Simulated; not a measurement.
# Structure search for GeSe

Theory: DFT PBE+D3(BJ), scalar-relativistic, plane waves, PAW. All cells share a 420 eV cutoff and Γ-centred k meshes spaced at most about 0.3 Å⁻¹ (about 0.25 or finer for metals, 2π included). No spin polarisation.

Energies over the elements count from the elements' standard structures at the same level, with no fitted energy shifts.

All energies are static (0 K, no zero-point motion). Only the structures computed here compete, so a lower one can exist. Kohn–Sham gaps at this level usually fall short of measured ones. The zero gap of P3m1 may come from the functional, which often closes small gaps.

Invented guesses and database cells were relaxed alike, and ends that match in structure were merged. ΔE counts from the first row. Coordination counts Se atoms around Ge (those within 1.25 times the shortest such distance or 1.15 times the sum of covalent radii, 1.27 where that leaves under three). The ends were matched against large subsets of the Crystallography Open Database and the Materials Project, so a missing match doesn't prove that a structure is unreported.

| # | reached from | type and space group | atoms | Å³/atom | coordination | ΔE (meV/atom) | gap on mesh (eV) | in databases |
| --- | --- | --- | --- | --- | --- | --- | --- | --- |
| 1 | a cell as deposited in COD | GeS, Pnma (No. 62) | 8 | 23.5 | Ge 3 | 0 | 0.73 | COD |
| 2 | a Materials Project cell | rock salt, Fm-3m (No. 225) | 2 | 21.8 | Ge 6 | 22 | 0.19 | Materials Project |
| 3 | sheets of the SnTe type stacked in turn | P3m1 (No. 156) | 4 | 25.0 | Ge 3 | 49 | 0.00 | no match |

The lowest: Space group Pnma (No. 62), orthorhombic, a = 10.962 Å, b = 3.877 Å, c = 4.429 Å. Around Ge lie 3 Se at 2.58–2.60 Å; around Se lie 3 Ge at 2.58–2.60 Å. Its energy over the elements is −0.276 eV/atom. It is a structure that the Crystallography Open Database (COD) lists.

```cif
data_structure
_symmetry_space_group_name_H-M 'Pnma'
_symmetry_Int_Tables_number 62
_cell_length_a 10.9624
_cell_length_b 3.8767
_cell_length_c 4.4288
_cell_angle_alpha 90.000
_cell_angle_beta 90.000
_cell_angle_gamma 90.000
_cell_volume 188.22
loop_
_atom_site_label
_atom_site_type_symbol
_atom_site_symmetry_multiplicity
_atom_site_Wyckoff_symbol
_atom_site_fract_x
_atom_site_fract_y
_atom_site_fract_z
_atom_site_occupancy
Ge1 Ge 4 c 0.37675 0.75000 0.61418 1
Se1 Se 4 c 0.14537 0.75000 0.50219 1
```

The second: Space group Fm-3m (No. 225), cubic, a = 5.585 Å. Around Ge lie 6 Se at 2.79 Å; Se is surrounded by 6 Ge at 2.79 Å. Counting Se atoms around Ge, the first has Ge 3 and the second has Ge 6. Cells relaxed within their symmetry can be saddle points.

```
CELL_PARAMETERS angstrom
0.00000 2.79251 2.79251
2.79251 0.00000 2.79251
2.79251 2.79251 0.00000
ATOMIC_POSITIONS crystal
Ge 0.00000 0.00000 0.00000
Se 0.50000 0.50000 0.50000
```

Some structure types and database cells were kept out of the candidates from the start, so a known form may be missing.
